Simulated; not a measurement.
ZrOs, DFT, PBE, PAW with the program's default frozen-core files, scalar-relativistic, run on 1 thread of Intel(R) Xeon(R) 6975P-C (Granite Rapids) on a shared host.

The cell is COD entry 1523503, as deposited and not checked against the literature; nothing was relaxed. The listed cell was then made from it by scaling, straining or moving an atom.

Command: `dft run input.yaml --threads 1 --pin off --max-ram 2048MiB --backend cpu --events-out ev --progress --plain --runs-dir out`

```yaml
crystal:
  lattice:
    - [3.207684229, 0.0, 0.0]
    - [0.0, 3.207684229, 0.0]
    - [0.0, 0.0, 3.207684229]
  atoms:
    - { symbol: Zr, position: [0.5, 0.5, 0.5] }
    - { symbol: Os, position: [0.0, 0.0, 0.0] }
kpoints:
  mp_grid: { grid: [13, 13, 13] }
scf:
  occupations: { method: fermi_dirac, width: 0.03 }
hamiltonian:
  xc: pbe
  pseudopotentials: { kind: paw }
output:
  forces: true
  stress: true
  eigenvalues: true
  efg: { contact_densities: true }
  write_density: true
  write_potential: true
  elf: true
  volumetric_format: npy
```

Task: How large is the problem that the program sets up?

Result: 84 irreducible k-points, 619 plane waves at Γ, 18 bands.

Task: Estimate the wall time and the peak memory.

Result: 3.2 s of wall time for 6 SCF iterations, with a peak of 0.47 GiB. Times on shared machines scatter by tens of per cent.

Task: And the same cell and mesh by full-potential LAPW, asked for forces, stress, eigenvalues, on the same hardware?

Result: 21 s, peak memory 0.6 GiB.

Task: And the same cell and mesh by all-electron PAW (datasets made for this crystal), asked for forces, stress, eigenvalues, efg, on the same hardware?

Result: 15 s, peak memory 0.77 GiB.
